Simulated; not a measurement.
Input and command of a calculation (plane waves; scalar-relativistic PAW potentials unless the input names others):

```yaml
crystal:
  lattice:
    - [3.6604691401, 0.0, 0.0]
    - [0.0, 3.8294319954, 0.0]
    - [0.0, 0.0, 6.7770316135]
  atoms:
    - { symbol: Ba, position: [0.0, 0.0, 0.0] }
    - { symbol: Ba, position: [0.5, 0.5, 0.5] }
    - { symbol: O, position: [0.0, 0.0, 0.3915773486] }
    - { symbol: O, position: [0.5, 0.5, 0.1084226514] }
    - { symbol: O, position: [0.5, 0.5, 0.8915773486] }
    - { symbol: O, position: [0.0, 0.0, 0.6084226514] }
basis:
  ecutwfc: 420
kpoints:
  mp_grid: { grid: [1, 1, 1] }
hamiltonian:
  xc: pbesol
scf:
  occupations: { method: gaussian, width: 0.02 }
  max_iter: 80
output:
  forces: true
  eigenvalues: true
  stress: true
```

```bash
dft run input.yaml --threads 1 --pin off --max-ram 1331MiB --backend cpu --events-out ev --progress --plain --runs-dir out
```

Abridged log:
```
Basis set: ecut = 420 eV, 1863 PW (Γ), exchange–correlation on 50×54×96 points (8 copies of the dense FFT grid, shifted against one another)
Bands: 28, of which v1, the nominal top of the filled ones, is band 22 counted from 1 (21 counted from 0)
Symmetry: 16 space group operations
k-points: 1
SCF iter   1: F=—  HF=-13963.604015 eV  |F-HF|=—  |Δ(HF+E_count)|=         —  Δρ=2.24e-2  dr2=4.03e-1  ethr=1.77e-3  ⟨swp⟩=10.0  Hψ=161  notcnv=0
SCF iter   2: F=—  HF=-13963.598011 eV  |F-HF|=—  |Δ(HF+E_count)|=   6.00e-3  Δρ=1.15e-2  dr2=1.04e-1  ethr=9.15e-4  ⟨swp⟩=3.0  Hψ=49  notcnv=0  defer=2
SCF iter   3: F=—  HF=-13963.672036 eV  |F-HF|=—  |Δ(HF+E_count)|=   7.40e-2  Δρ=4.15e-3  dr2=2.08e-2  ethr=2.36e-4  ⟨swp⟩=3.0  Hψ=31  notcnv=0  defer=2
SCF iter   4: F=—  HF=-13963.692790 eV  |F-HF|=—  |Δ(HF+E_count)|=   2.08e-2  Δρ=7.93e-4  dr2=4.35e-4  ethr=4.72e-5  ⟨swp⟩=3.0  Hψ=52  notcnv=0
automatic band count: iteration 4 solves 26 bands in place of 28: the levels show a gap, and the empty bands left out lie too high to hold charge; the band table lists the bands solved (type scf.n_extra_bands for more)
SCF iter   5: F=—  HF=-13963.693219 eV  |F-HF|=—  |Δ(HF+E_count)|=   4.29e-4  Δρ=1.25e-4  dr2=7.86e-6  ethr=9.89e-7  ⟨swp⟩=2.0  Hψ=52  notcnv=0
SCF iter   6: F=—  HF=-13963.693285 eV  |F-HF|=—  |Δ(HF+E_count)|=   6.62e-5  Δρ=1.79e-5  dr2=2.56e-7  ethr=1.79e-8  ⟨swp⟩=2.0  Hψ=46  notcnv=0
SCF iter   7: F=-13963.693286 eV  HF=-13963.693286 eV  |F-HF|=4.26e-9  |Δ(HF+E_count)|=   3.55e-7  Δρ=2.08e-6  dr2=3.30e-9  ethr=2.27e-10  ⟨swp⟩=5.0  Hψ=114  notcnv=0
SCF 1 converged in 7 iterations: F = -13963.693286 eV  dr2 = 3.30e-9
SCF converged after 7 iterations
Free energy (F): -13963.693286 eV
Harris-Foulkes:  -13963.693286 eV  (|F-HF|=4.26e-9)
Internal energy: -13963.693286 eV  (E = F + TS)
E sigma→0 (E₀):  -13963.693286 eV
Fermi energy:    10.598305 eV
--- Forces (eV/Å), atoms counted from 1 ---
  atom   1  Ba     0.00000000     0.00000000     0.00000000
  atom   2  Ba     0.00000000     0.00000000     0.00000000
  atom   3  O      0.00000000     0.00000000    -0.39813542
  atom   4  O      0.00000000     0.00000000     0.39813542
  atom   5  O      0.00000000     0.00000000    -0.39813542
  atom   6  O      0.00000000     0.00000000     0.39813542
--- Stress (GPa, compression-positive) ---
       39.899564       0.000000       0.000000
        0.000000      26.164730       0.000000
        0.000000       0.000000      -9.840010
  P = ⅓ Tr σ = 18.7414 GPa (187.414 kbar)
```

Q: What is wrong with this input?

A: The fault is one k-point for a small cell (kpoints.mp_grid.grid: [8, 8, 4] → [1, 1, 1], the first being the value of the sound run). Setting it back cures it. The run converged all the same, with an energy at zero smearing 1.1 eV/atom above the reference's, pressure 18.74 GPa, largest force 0.398 eV/Å, gap on the mesh 1.73 eV, so convergence alone doesn't show that an input is right. A reference run on usual settings, whose relaxation ended at this geometry, converged, and the end of its own relaxation has pressure 1.01 GPa, largest force 0.000 eV/Å, gap on the mesh 2.03 eV (its cell was held, or driven to that pressure on purpose).

Time and hardware: of two timed runs behind this (inputs of 6 atoms), the shorter needed 1.2 s of wall time and the longer 3.4 min, on one thread (processor not recorded). For example: PBEsol cell relaxation, 3.4 min. The program was a development build.
